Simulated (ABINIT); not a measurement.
# TaN (Fm-3m) in ABINIT: settings compared

Aim: see how the results for TaN move with the level of theory and the settings. Levels: PBE, LDA, PBEsol, RPBE. Tasks: single point.

Everything below comes from runs of ABINIT 10.8.3 (patched build). Logs are shortened: lines on timing, memory, paths and dates and some standing lists are left out, and cuts for length are marked. The log counts tension as positive stress, the text compression.

## Step 1: The crystal as given

The structure is cubic, space group Fm-3m (No. 225). The conventional cell has a = 4.423 Å, b = 4.423 Å, c = 4.423 Å, α = 90.00°, β = 90.00°, γ = 90.00°. Ta (site symmetry m-3m) has 6 N at 2.21 Å as nearest neighbours. N (site symmetry m-3m) has 6 Ta at 2.21 Å as nearest neighbours.

The cell comes from a database or a generator and needn't be the stable form of this composition.

## Step 2: Single point, PBE

File run.abi:

```
# Pseudopotentials
pp_dirpath "./"
pseudos "Ta.GGA_PBE-JTH.xml, N.GGA_PBE-JTH.xml"

# Structure
acell 5.9097083415 5.9097083415 5.9097083415
rprim
     0.0000000000     0.7071067812     0.7071067812
     0.7071067812     0.0000000000     0.7071067812
     0.7071067812     0.7071067812     0.0000000000
ntypat 2
znucl 73 7
natom 2
typat 1 2
xred
     0.5000000000     0.5000000000     0.5000000000
     0.0000000000     0.0000000000     0.0000000000

# Plane-wave basis
ecut 31.0
pawecutdg 53.0
pawxcdev 0

# k points
kptopt 1
ngkpt 10 10 10
nshiftk 1
shiftk 0.0 0.0 0.0

# Exchange and correlation
ixc 11

# Bands and occupations
nband 13
occopt 3
tsmear 0.00183747

# SCF cycle
nstep 100
tolvrs 1.0e-9

# Output
iomode 3
prtwf 0
prtden 0
prteig 0
prtebands 0
enunit 1
```

Potentials or basis: JTH PAW PBE v2.0.

The run is started by

```console
$ abinit run.abi > log 2>&1
```

run.abo:

```text
.Version 10.8.3 of ABINIT
 Symmetries : space group Fm -3 m (#225); Bravais cF (face-center cubic)
================================================================================
 Values of the parameters that define the memory need of the present run
     intxc =       0    ionmov =       0      iscf =      17    lmnmax =      18
     lnmax =       6     mgfft =      30  mpssoang =       3    mqgrid =    3001
     natom =       2  nloc_mem =       2    nspden =       1   nspinor =       1
    nsppol =       1      nsym =      48    n1xccc =       1    ntypat =       2
    occopt =       3   xclevel =       2
       mpw =        1224          nfft =       27000          nkpt =          47
 PAW method is used; the additional fine FFT grid is defined by:
   mgfftf=        40    nfftf =     64000
================================================================================
================================================================================

--------------------------------------------------------------------------------
------------- Echo of variables that govern the present computation ------------
--------------------------------------------------------------------------------
 -outvars: echo values of preprocessed input variables --------
            acell      5.9097083415E+00  5.9097083415E+00  5.9097083415E+00 Bohr
              amu      1.80947900E+02  1.40067400E+01
             ecut      3.10000000E+01 Hartree
           enunit           1
              ixc          11
         kptrlatt       10    0    0      0   10    0      0    0   10
          kptrlen      5.90970834E+01
            natom           2
            nband          13
            ngfft          30      30      30
          ngfftdg          40      40      40
             nkpt          47
            nstep         100
             nsym          48
           ntypat           2
           occopt           3
        pawecutdg      5.30000000E+01 Hartree
         pawxcdev           0
           prtden           0
        prtebands           0
           prteig           0
            prtwf           0
            rprim      0.0000000000E+00  7.0710678120E-01  7.0710678120E-01
                       7.0710678120E-01  0.0000000000E+00  7.0710678120E-01
                       7.0710678120E-01  7.0710678120E-01  0.0000000000E+00
          spgroup         225
           tolvrs      1.00000000E-09
           tsmear      1.83747000E-03 Hartree
            typat      1  2
           useylm           1
           xangst      2.2113229986E+00  2.2113229986E+00  2.2113229986E+00
                       0.0000000000E+00  0.0000000000E+00  0.0000000000E+00
            xcart      4.1787948432E+00  4.1787948432E+00  4.1787948432E+00
                       0.0000000000E+00  0.0000000000E+00  0.0000000000E+00
             xred      5.0000000000E-01  5.0000000000E-01  5.0000000000E-01
                       0.0000000000E+00  0.0000000000E+00  0.0000000000E+00
            znucl       73.00000    7.00000

================================================================================

 chkinp: Checking input parameters for consistency.

================================================================================
== DATASET  1 ==================================================================

--- !DatasetInfo
iteration_state: {dtset: 1, }
dimensions: {natom: 2, nkpt: 47, mband: 13, nsppol: 1, nspinor: 1, nspden: 1, mpw: 1224, }
cutoff_energies: {ecut:  31.0, pawecutdg:  53.0, }
electrons: {nelect:   1.80000000E+01, charge:   0.00000000E+00, occopt:   3.00000000E+00, tsmear:   1.83747000E-03, }
meta: {optdriver: 0, ionmov: 0, optcell: 0, iscf: 17, paral_kgb: 0, }
...

 Exchange-correlation functional for the present dataset will be:
  GGA: Perdew-Burke-Ernzerhof functional - ixc=11
  J.P.Perdew, K.Burke, M.Ernzerhof, PRL 77, 3865 (1996)

 Real(R)+Recip(G) space primitive vectors, cartesian coordinates (Bohr,Bohr^-1):
 R(1)=  0.0000000  4.1787948  4.1787948  G(1)= -0.1196517  0.1196517  0.1196517
 R(2)=  4.1787948  0.0000000  4.1787948  G(2)=  0.1196517 -0.1196517  0.1196517
 R(3)=  4.1787948  4.1787948  0.0000000  G(3)=  0.1196517  0.1196517 -0.1196517
 Unit cell volume ucvol=  1.4594296E+02 bohr^3
 Angles (23,13,12)=  6.00000000E+01  6.00000000E+01  6.00000000E+01 degrees

 Coarse grid specifications (used for wave-functions):

 getcut: wavevector=  0.0000  0.0000  0.0000  ngfft=  30  30  30
         ecut(hartree)=     31.000   => boxcut(ratio)=   2.02764

 Fine grid specifications (used for densities):

 getcut: wavevector=  0.0000  0.0000  0.0000  ngfft=  40  40  40
         ecut(hartree)=     53.000   => boxcut(ratio)=   2.06534

--- Pseudopotential description ------------------------------------------------
- pspini: atom type   1  psp file is ./Ta.GGA_PBE-JTH.xml
 Pseudopotential format is: paw10
 basis_size (lnmax)=  6 (lmn_size= 18), orbitals=   0   0   1   1   2   2
 Spheres core radius: rc_sph= 2.41973345
 Shapefunction is SIN type: shapef(r)=[sin(pi*r/rshp)/(pi*r/rshp)]**2
[... 44 lines left out ...]
 ETOT 22  -69.063500359130    -1.087E-10 8.067E-06 1.031E-06
 ETOT 23  -69.063500358153     9.776E-10 1.313E-05 8.554E-10

 At SCF step   23       nres2   =  8.55E-10 < tolvrs=  1.00E-09 =>converged.

 Cartesian components of stress tensor (hartree/bohr^3)
  sigma(1 1)=  5.35983198E-05  sigma(3 2)=  0.00000000E+00
  sigma(2 2)=  5.35983198E-05  sigma(3 1)=  0.00000000E+00
  sigma(3 3)=  5.35983198E-05  sigma(2 1)=  0.00000000E+00

--- !ResultsGS
iteration_state: {dtset: 1, }
comment   : Summary of ground state results
lattice_vectors:
- [  0.0000000,   4.1787948,   4.1787948, ]
- [  4.1787948,   0.0000000,   4.1787948, ]
- [  4.1787948,   4.1787948,   0.0000000, ]
lattice_lengths: [   5.90971,    5.90971,    5.90971, ]
lattice_angles: [ 60.000,  60.000,  60.000, ] # degrees, (23, 13, 12)
lattice_volume:   1.4594296E+02
convergence: {deltae:  9.776E-10, res2:  8.554E-10, residm:  1.313E-05, diffor: null, }
etotal    :  -6.90635004E+01
entropy   :   0.00000000E+00
fermie    :   2.25832641E-01
cartesian_stress_tensor: # hartree/bohr^3
- [  5.35983198E-05,   0.00000000E+00,   0.00000000E+00, ]
- [  0.00000000E+00,   5.35983198E-05,   0.00000000E+00, ]
- [  0.00000000E+00,   0.00000000E+00,   5.35983198E-05, ]
pressure_GPa:  -1.5769E+00
xred      :
- [  5.0000E-01,   5.0000E-01,   5.0000E-01, Ta]
- [  0.0000E+00,   0.0000E+00,   0.0000E+00,  N]
cartesian_forces: # hartree/bohr
- [ -0.00000000E+00,  -0.00000000E+00,  -0.00000000E+00, ]
- [ -0.00000000E+00,  -0.00000000E+00,  -0.00000000E+00, ]
force_length_stats: {min:   0.00000000E+00, max:   0.00000000E+00, mean:   0.00000000E+00, }
...

 Integrated electronic density in atomic spheres:
 ------------------------------------------------
 Atom  Sphere_radius  Integrated_density
    1        2.41973         10.70319137
    2        1.20497          2.54410320

================================================================================

 ----iterations are completed or convergence reached----

 Mean square residual over all n,k,spin=   30.339E-09; max=  13.134E-06
 reduced coordinates (array xred) for    2 atoms
       0.500000000000      0.500000000000      0.500000000000
       0.000000000000      0.000000000000      0.000000000000
 rms dE/dt=  0.0000E+00; max dE/dt=  0.0000E+00; dE/dt below (all hartree)
    1       0.000000000000      0.000000000000      0.000000000000
    2       0.000000000000      0.000000000000      0.000000000000

 cartesian coordinates (angstrom) at end:
    1      2.21132299855433     2.21132299855433     2.21132299855433
    2      0.00000000000000     0.00000000000000     0.00000000000000

 cartesian forces (hartree/bohr) at end:
    1     -0.00000000000000    -0.00000000000000    -0.00000000000000
    2     -0.00000000000000    -0.00000000000000    -0.00000000000000
 frms,max,avg= 0.0000000E+00 0.0000000E+00   0.000E+00  0.000E+00  0.000E+00 h/b

 cartesian forces (eV/Angstrom) at end:
    1     -0.00000000000000    -0.00000000000000    -0.00000000000000
    2     -0.00000000000000    -0.00000000000000    -0.00000000000000
 frms,max,avg= 0.0000000E+00 0.0000000E+00   0.000E+00  0.000E+00  0.000E+00 e/A
 length scales=  5.909708341500  5.909708341500  5.909708341500 bohr
              =  3.127282975284  3.127282975284  3.127282975284 angstroms
 Fermi (or HOMO) energy (eV) =   6.14522   Average Vxc (eV)= -13.30832
 Eigenvalues (   eV  ) for nkpt=  47  k points:
 kpt#   1, nband= 13, wtk=  0.00100, kpt=  0.0000  0.0000  0.0000 (reduced coord)
 -63.48635  -29.69963  -29.69963  -29.69963  -12.58530    2.34489    2.34489    2.34489
   4.05674    4.05674    4.05674    6.17981    6.17981
 prteigrs : prtvol=0 or 1, do not print more k-points.

--- !EnergyTerms
iteration_state     : {dtset: 1, }
comment             : Components of total free energy in Hartree
kinetic             :  1.20294236356909E+01
hartree             :  8.12531733641006E+00
xc                  : -1.09184017067537E+01
Ewald energy        : -6.16881514947373E+01
psp_core            :  9.86716772711602E+00
local_psp           : -1.14078004130993E+01
PAW spherical_terms : -1.50708455878547E+01
internal            : -6.90632905032281E+01
'-kT*entropy'       : -2.16309661213521E-04
total_energy        : -6.90635068128893E+01
total_energy_eV     : -1.87931375938747E+03
...

--- !EnergyTermsDC
iteration_state     : {dtset: 1, }
comment             : '"Double-counting" decomposition of free energy'
band_energy         : -1.19323900010022E+01
Ewald energy        : -6.16881514947373E+01
psp_core            :  9.86716772711602E+00
xc_dc               : -1.17672642539464E+01
PAW spherical_terms :  6.45735397407851E+00
internal            : -6.90632840484914E+01
'-kT*entropy'       : -2.16309661213521E-04
total_energy_dc     : -6.90635003581527E+01
total_energy_dc_eV  : -1.87931358374514E+03
...

--- !EnergyTermsWithPAWCore
iteration_state     : {dtset: 1, }
comment             : 'Components of total free energy, including PAW core contributions'
Total energy        : -1.56597400231190E+04
Total energy DC     : -1.56597400166643E+04
Total energy (eV)   : -4.26123234280739E+05
Total energy DC (eV): -4.26123234105097E+05
...

 Cartesian components of stress tensor (hartree/bohr^3)
  sigma(1 1)=  5.35983198E-05  sigma(3 2)=  0.00000000E+00
  sigma(2 2)=  5.35983198E-05  sigma(3 1)=  0.00000000E+00
  sigma(3 3)=  5.35983198E-05  sigma(2 1)=  0.00000000E+00

-Cartesian components of stress tensor (GPa)         [Pressure= -1.5769E+00 GPa]
- sigma(1 1)=  1.57691701E+00  sigma(3 2)=  0.00000000E+00
- sigma(2 2)=  1.57691701E+00  sigma(3 1)=  0.00000000E+00
- sigma(3 3)=  1.57691701E+00  sigma(2 1)=  0.00000000E+00

== END DATASET(S) ==============================================================
================================================================================

 -outvars: echo values of variables after computation  --------
            acell      5.9097083415E+00  5.9097083415E+00  5.9097083415E+00 Bohr
           etotal     -6.9063500358E+01
            fcart     -0.0000000000E+00 -0.0000000000E+00 -0.0000000000E+00
                      -0.0000000000E+00 -0.0000000000E+00 -0.0000000000E+00
            rprim      0.0000000000E+00  7.0710678120E-01  7.0710678120E-01
                       7.0710678120E-01  0.0000000000E+00  7.0710678120E-01
                       7.0710678120E-01  7.0710678120E-01  0.0000000000E+00
           strten      5.3598319769E-05  5.3598319769E-05  5.3598319769E-05
                       0.0000000000E+00  0.0000000000E+00  0.0000000000E+00
           xangst      2.2113229986E+00  2.2113229986E+00  2.2113229986E+00
                       0.0000000000E+00  0.0000000000E+00  0.0000000000E+00
             xred      5.0000000000E-01  5.0000000000E-01  5.0000000000E-01
                       0.0000000000E+00  0.0000000000E+00  0.0000000000E+00
 Calculation completed.
```

Run time: 38 s. Hardware: 1 thread of Arm Neoverse V2, shared host; peak memory 0.12 GiB.

What came out:

```
Free energy                                           : -1879.3136 eV
Pressure                                              : -1.6 GPa
Band gap on the k mesh                                : none (metal or under the smearing width)
Valence electrons inside the program's atomic spheres : Ta 10.70; N 2.54
```

Spin-orbit coupling is left out, which matters for the levels of Ta.

## Step 3: Single point, LDA

Edit run.abi of step 2 so:

```diff
@@ -21,3 +21,2 @@
 pawecutdg 53.0
-pawxcdev 0
 
@@ -30,3 +29,3 @@
 # Exchange and correlation
-ixc 11
+ixc 7
```

Potentials or basis: JTH PAW PBE v2.0.

The run is started by

```console
$ abinit run.abi > log 2>&1
```

Run time: 45 s. Hardware: 1 thread of Arm Neoverse V2, shared host; peak memory 0.11 GiB.

It converged, with:

```yaml
Free_energy: -1886.9386 eV
Pressure: -16.8 GPa
Band_gap_on_the_k_mesh: none (metal or under the smearing width)
Valence_electrons_inside_the_program's_atomic_spheres: Ta 10.74; N 2.53
```

Levels at points of the mesh, in eV from the Fermi level:
| k point | band 5 | band 6 | band 7 | band 8 | band 9 | band 10 | band 11 | band 12 | band 13 |
| --- | --- | --- | --- | --- | --- | --- | --- | --- | --- |
| (0.00, 0.00, 0.00) | -18.49 | -3.73 | -3.73 | -3.73 | -2.11 | -2.11 | -2.11 | -0.04 | -0.04 |
| (0.50, 0.00, 0.00) | -15.51 | -10.23 | -7.46 | -7.46 | 1.80 | 1.80 | 1.91 | 3.86 | 7.29 |
| (0.50, 0.50, 0.00) | -17.23 | -6.56 | -5.38 | -4.56 | -4.56 | 1.96 | 3.40 | 3.40 | 4.40 |

Caveat: the PAW data sets were made with another functional, which shifts forces and pressure a little.

## Step 4: Single point, PBEsol

Edit run.abi of step 3 so:

```diff
@@ -21,2 +21,3 @@
 pawecutdg 53.0
+pawxcdev 0
 
@@ -29,3 +30,3 @@
 # Exchange and correlation
-ixc 7
+ixc -116133
```

The run is started by

```console
$ abinit run.abi > log 2>&1
```

Wall time 37 s (1 thread of Arm Neoverse V2, shared host); peak memory 0.12 GiB.

The run converged. Its results:

- Free energy: -1880.2400 eV
- Pressure: -10.5 GPa
- Band gap on the k mesh: none (metal or under the smearing width)
- Valence electrons inside the program's atomic spheres: Ta 10.72; N 2.53

Levels at points of the mesh, in eV from the Fermi level:
| k point | band 5 | band 6 | band 7 | band 8 | band 9 | band 10 | band 11 | band 12 | band 13 |
| --- | --- | --- | --- | --- | --- | --- | --- | --- | --- |
| (0.00, 0.00, 0.00) | -18.67 | -3.76 | -3.76 | -3.76 | -2.11 | -2.11 | -2.11 | 0.00 | 0.00 |
| (0.50, 0.00, 0.00) | -15.72 | -10.28 | -7.48 | -7.48 | 1.83 | 1.83 | 1.93 | 3.71 | 7.36 |
| (0.50, 0.50, 0.00) | -17.41 | -6.62 | -5.41 | -4.59 | -4.59 | 2.01 | 3.44 | 3.44 | 4.36 |

Caveat: the PAW data sets were made with another functional, which shifts forces and pressure a little.

## Step 5: Single point, RPBE

Edit run.abi of step 4 so:

```diff
@@ -30,3 +30,3 @@
 # Exchange and correlation
-ixc -116133
+ixc 15
```

The run is started by

```console
$ abinit run.abi > log 2>&1
```

It took 37 s on 1 thread of Arm Neoverse V2, shared host; peak memory 0.12 GiB.

The run converged. Its results:

```yaml
Free_energy: -1876.4600 eV
Pressure: 2.9 GPa
Band_gap_on_the_k_mesh: none (metal or under the smearing width)
Valence_electrons_inside_the_program's_atomic_spheres: Ta 10.70; N 2.54
```

Levels at points of the mesh, in eV from the Fermi level:
```tsv
k point	band 7	band 8	band 9	band 10	band 11	band 12
(0.00, 0.00, 0.00)	-3.82	-3.82	-2.08	-2.08	-2.08	0.05
(0.50, 0.00, 0.00)	-7.48	-7.48	1.83	1.83	1.92	3.68
(0.50, 0.50, 0.00)	-5.38	-4.64	-4.64	2.05	3.43	3.43
```

Caveat: the PAW data sets were made with another functional, which shifts forces and pressure a little.

## Step 6: Overview

| level | gap on the mesh (eV) | pressure (GPa) |
| --- | --- | --- |
| PBE | none | -1.6 |
| LDA | none | -16.8 |
| PBEsol | none | -10.5 |
| RPBE | none | 2.9 |

Alike in all rows: task single point; potentials or basis JTH PAW PBE v2.0; no spin polarisation; cell as given; k mesh 10 × 10 × 10; cutoff (eV) 844; smearing fermi-dirac 0.05 eV.

Every run on the cell as given and a fine mesh finds a metal. The pressure there spans -16.8 GPa (LDA) to 2.9 GPa (RPBE); a positive pressure means that this level wants a larger cell, a negative one a smaller.

Caveats: the PAW data sets were made with another functional, which shifts forces and pressure a little (some runs).

Total energies depend on the potentials used, so only differences within one code and one set of settings carry meaning.
